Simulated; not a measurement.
A run of the program:

input.yaml

```yaml
crystal:
  lattice:
    - [0.0, 3.169, 3.169]
    - [3.169, 0.0, 3.169]
    - [3.169, 3.169, 0.0]
  atoms:
    - { symbol: Ir, position: [0.0, 0.0, 0.0] }
    - { symbol: Sn, position: [0.75, 0.75, 0.75] }
    - { symbol: Sn, position: [0.25, 0.25, 0.25] }
kpoints:
  mp_grid: { grid: [7, 7, 7] }
  band_path:
    path:
      - [0.0, 0.0, 0.0]
      - [0.5, 0.0, 0.5]
      - [0.5, 0.25, 0.75]
      - [0.375, 0.375, 0.75]
      - [0.0, 0.0, 0.0]
      - [0.5, 0.5, 0.5]
      - [0.625, 0.25, 0.625]
      - [0.5, 0.25, 0.75]
    npoints: 8
scf:
  occupations: { method: fermi_dirac, width: 0.05 }
hamiltonian:
  xc: r2scan
  pseudopotentials: { kind: all_electron, lapw: { basis_error: 0.002 } }
output:
  forces: true
  stress: true
  eigenvalues: true
```

Potentials or basis: all-electron LAPW, scalar-relativistic.

Command:

```sh
$ dft run input.yaml --threads 2 --pin off --max-ram 8192MiB --backend cpu --events-out ev --progress --plain --runs-dir out
```

Hardware: 2 threads of Arm Neoverse V1, on a shared host.

Question: How long does it take, and how much memory?

Answer: Run time: 19 s on 2 threads of Arm Neoverse V1 (shared host), peak memory 0.5 GiB. Counts: scf iterations 9, plane waves 561, k points 20, bands 51.
